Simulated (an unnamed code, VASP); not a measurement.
AlH3: VASP beside the unnamed code

Contents of INCAR:

```
SYSTEM = AlH3
PREC = Accurate ; ENCUT = 520
EDIFF = 1E-7 ; ISMEAR = 0
SIGMA = 0.0136 ; LREAL = .FALSE.
LASPH = .TRUE. ; NELM = 100
ALGO = Normal ; ISIF = 2
LWAVE = .FALSE. ; LCHARG = .FALSE.
GGA = PE ; NBANDS = 16
```

KPOINTS

```
Automatic mesh
0
G
  5 5 5
  0 0 0
```

The input POSCAR:

```
AlH3
1.0
    4.2625930000      0.0000000000      0.0000000000
   -2.1312960000      3.6915140000      0.0000000000
   -2.1312960000      1.2305050000      3.7795600000
Al H
2 6
Direct
    0.0000000000      0.0000000000      0.0000000000
    0.5000000000      0.5000000000      0.5000000000
    0.8800000000      0.7500000000      0.7500000000
    0.2500000000      0.3800000000      0.7500000000
    0.6200000000      0.1200000000      0.7500000000
    0.1200000000      0.2500000000      0.2500000000
    0.7500000000      0.6200000000      0.2500000000
    0.3800000000      0.8800000000      0.2500000000
```

Input for the unnamed code:

```yaml
crystal:
  lattice:
    - [4.262593, 0.0, 0.0]
    - [-2.131296, 3.691514, 0.0]
    - [-2.131296, 1.230505, 3.77956]
  atoms:
    - { symbol: Al, position: [0.0, 0.0, 0.0] }
    - { symbol: Al, position: [0.5, 0.5, 0.5] }
    - { symbol: H, position: [0.88, 0.75, 0.75] }
    - { symbol: H, position: [0.25, 0.38, 0.75] }
    - { symbol: H, position: [0.62, 0.12, 0.75] }
    - { symbol: H, position: [0.12, 0.25, 0.25] }
    - { symbol: H, position: [0.75, 0.62, 0.25] }
    - { symbol: H, position: [0.38, 0.88, 0.25] }
  symmetry: { tolerance: 0.0003 }
kpoints:
  mp_grid: { grid: [5, 5, 5], shift: [0, 0, 0] }
magnetization:
  spin_polarized: false
scf:
  occupations: { method: gaussian, width: 0.0136 }
  eigensolver: { kind: davidson }
hamiltonian:
  pseudopotentials: { kind: paw }
  xc: pbe
basis:
  ecutwfc: 420
  precision: f64
output:
  forces: true
  stress: true
  eigenvalues: true
```

Alike in both runs: task single point; functional PBE; k mesh 5 × 5 × 5; occupations gaussian, width 0.0136 eV; no spin polarisation.

```csv
,VASP,unnamed code
version,VASP 6.6.1,unnamed code
potentials or method,"VASP PAW PBE potentials, release 64 (Al, H)",PAW plane waves
plane-wave cutoff (eV),520,420
valence electrons in the cell,12,12
```

VASP gave:

- gap on the k mesh at the Fermi level (eV): 3.18
- pressure (GPa): 12.2
- rms of the force components (eV/Å): 0.180

Problem. Estimate the unnamed code's values.

Solution. gap on the k mesh at the Fermi level (eV): 3.19; pressure (GPa): 12.5; rms of the force components (eV/Å): 0.180.

Atom by atom the forces differ by 0.000 eV/Å (rms over components).

Caveats: an odd mesh through Γ misses points on the zone boundary, where band edges often lie. Expect the measured gap to be larger: semilocal functionals such as PBE lack the derivative discontinuity.

Time and hardware:

|  | VASP | unnamed code |
| --- | --- | --- |
| wall time | not given | 0.48 s |
| run on | 1 core | 1 thread |
| processor | Intel Xeon Platinum 8259CL (Skylake/Cascade Lake) | AMD EPYC 9B45 (Zen 5) |
| launch command | `mpirun -np 1 vasp_std > vasp.out` | `dft run input.yaml --threads 1 --pin off --max-ram 2560MiB --backend cpu --events-out ev --progress --plain --runs-dir out` |

Each run was timed once on a host shared with other jobs, which can slow it. A run may also have computed things that aren't shown. The unnamed code was a development build. These times show the scale of the cost.
